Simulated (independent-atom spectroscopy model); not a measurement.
## KAs₄IO₆: photoelectron survey

Material: KAs₄IO₆, density 4.212 g/cm³ (from a cell in the Crystallography Open Database). Simulated survey. Each area is atoms × Dirac-Hartree-Slater cross section × dipole angular factor (unpolarised light) × TPP-2M mean free path, with flat transmission and tabulated elemental binding energies, so there are no chemical shifts. The TPP-2M gap parameter is set to 0, which shortens the paths if the solid is an insulator. At this photon energy non-dipole terms are ignored and TPP-2M is extrapolated. Listed are full shells bound by more than 14 eV, with kinetic energy above 150 eV and area above 1 % of the strongest (a doublet is listed only if both partners pass the cuts on binding and kinetic energy, and then whole if its stronger partner passes 1 %); Auger lines and the 2s levels of N, O and F are left out, and shallow levels are bands in real solids.

Input settings:

```yaml
task: "xps"
elements: ["K", "As", "I", "O"]
counts: [1, 4, 1, 6]
density: 4.212   # g/cm^3
photon_energy: 9251.7   # eV
source_analyser_angle: 45   # deg
valence_electrons: 64
tpp_gap_parameter: 0.0   # eV
```

Conditions: photon energy 9251.7 eV, 45° between source and analyser.

```
binding energy (eV)  assignment  relative intensity
               41.7       As 3d                 1.2
               48.9     I 4d5/2                 1.3
               50.6     I 4d3/2                0.97
              123.0        I 4p                 8.6
              141.2    As 3p3/2                11.4
              146.2    As 3p1/2                 6.3
              186.0        I 4s                 4.2
              204.7       As 3s                16.9
              294.6     K 2p3/2                 1.0
              297.3     K 2p1/2                0.54
              378.6        K 2s                 4.1
              532.0        O 1s                10.8
              619.3     I 3d5/2                 7.7
              630.8     I 3d3/2                 5.6
              875.0     I 3p3/2                26.0
              931.0     I 3p1/2                15.2
             1072.0        I 3s                17.7
             1323.6    As 2p3/2                73.1
             1359.1    As 2p1/2                40.4
             1527.0       As 2s                95.6
             3608.4        K 1s                40.5
             4557.0     I 2p3/2               100.0
             4852.0     I 2p1/2                56.5
             5188.0        I 2s                46.9
```

Q: How do the shares of the listed intensity compare with the atomic fractions?

A: I: 49.1 % of the intensity, 8.3 % of the atoms; As: 41.3 % of the intensity, 33.3 % of the atoms; K: 7.8 % of the intensity, 8.3 % of the atoms; O: 1.8 % of the intensity, 50.0 % of the atoms. Subshell cross sections and mean free paths differ from peak to peak.
